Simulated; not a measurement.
Fe2O3: the effect of starting spin order

Fe2O3:

```xyz
10
Lattice="4.3616 -2.5178 0.0000 4.3616 2.5178 0.0000 -2.9063 0.0000 4.5839" Properties=species:S:1:pos:R:3 pbc="T T T"
Fe    5.0886   -1.2589    0.3017
Fe    2.1814   -1.2589    1.9903
Fe    0.7283    1.2589    4.2822
Fe    3.6354    1.2589    2.5936
O     5.2378    0.4733    3.4471
O    -0.8742    0.4733    3.4287
O     0.5790   -0.4733    1.1368
O     6.6910   -0.4733    1.1551
O     2.1818    0.2971    3.4379
O     3.6350   -0.2971    1.1460
```

Alike in all runs:

```yaml
Program: an electronic-structure code
Task: single point
Functional: PBEsol
Potentials_or_basis: built-in PAW
Cutoff: "420 eV (not typed: the program's choice for these potentials)"
k_mesh: 7 × 7 × 6
Occupations: fermi-dirac, width 0.05 eV
```

| starting spin order | spin | starting moments | energy over the lowest run (meV/atom) | final net moment (μB) | final largest site moment (μB) |
| --- | --- | --- | --- | --- | --- |
| spin off | no spin polarisation | - | ? | ? | ? |
| afm | collinear spin, antiferromagnetic start | [3.0, -3.0, 3.0, -3.0, 0.0, 0.0, 0.0, 0.0, 0.0, 0.0] μB | 0.0 | 0.00 | 3.29 |
| ferri | collinear spin, ferrimagnetic start | [3.0, -1.5, 3.0, -1.5, 0.0, 0.0, 0.0, 0.0, 0.0, 0.0] μB | 0.0 | 0.00 | 3.29 |
| random | collinear spin, random start | [2.43, 0.37, 1.46, 2.42, 0.0, 0.0, 0.0, 0.0, 0.0, 0.0] μB | 0.0 | 0.00 | 3.29 |

**Question.** What does the run with starting spin order spin off give?

**Answer.** Energy over the lowest run 303.9 meV/atom; final net moment 0.00 μB; final largest site moment 0.00 μB.

Caveats: the starting moments weren't kept (some runs).

Time and hardware: 4 timed runs behind this (PBEsol single point; inputs of 10 atoms) took 7.9 s to 7.7 min of wall time each, on 4 threads of Arm Neoverse V2. Launch command: `dft run input.yaml --threads 4 --pin off --max-ram 11264MiB --backend cpu --events-out ev --progress --plain --runs-dir out`. The hosts were shared, and the program was a development build.
